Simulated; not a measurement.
**HfPRu (P-62m) under several functionals**

Plane-wave DFT with scalar-relativistic PAW potentials. The same structure was relaxed (cell and atoms, symmetry kept) in separate runs at each level. Whether it is the stable form of this composition wasn't checked. No spin polarisation.

| level | cutoff (eV) | k mesh | V (Å³/atom) | a (Å) | c (Å) | B0 (GPa) |
| --- | --- | --- | --- | --- | --- | --- |
| PBE+D3(BJ) | 420 | 6×6×10 | 14.681 | 6.377 | 3.752 | – |
| r2SCAN | 500 | 6×6×10 | 14.886 | 6.397 | 3.781 | – |
| PBE | 420 | 6×6×10 | 15.105 | 6.436 | 3.789 | – |

Where does PBEsol (420 eV, k mesh 6×6×10) fall?

V (Å³/atom) 14.647, a (Å) 6.369, c (Å) 3.752, B0 (GPa) 238. Its volume is the smallest of the set. The usual order of volumes, PBEsol < PBE, holds here (14.647, 15.105 Å³/atom). As a rule PBEsol, built on the gradient expansion of slowly varying densities, lies between LDA and PBE; PBE's stronger gradient term for exchange weakens bonds. Adding D3 to PBE changes the volume by -2.8 %; the term is attractive, so it pulls cells in. In metals the pairwise form ignores screening by the conduction electrons, so it can pull in too far. r2SCAN lies 1.5 % under PBE in volume.

Spin–orbit coupling is left out, which can shift energies with elements as heavy as these.

Time and hardware: 9 of the runs behind this (inputs of 9 atoms) took 94 s to 8.9 min of wall time each (median 2.8 min), on 2 threads of Arm Neoverse V1 or Arm Neoverse V2. Among them: PBEsol fixed-volume relaxation (4 runs), 94 s to 1.8 min each; r2SCAN cell relaxation, 8.9 min. Each time covers all that its run computed. The hosts were shared with other jobs. The program was a development build.
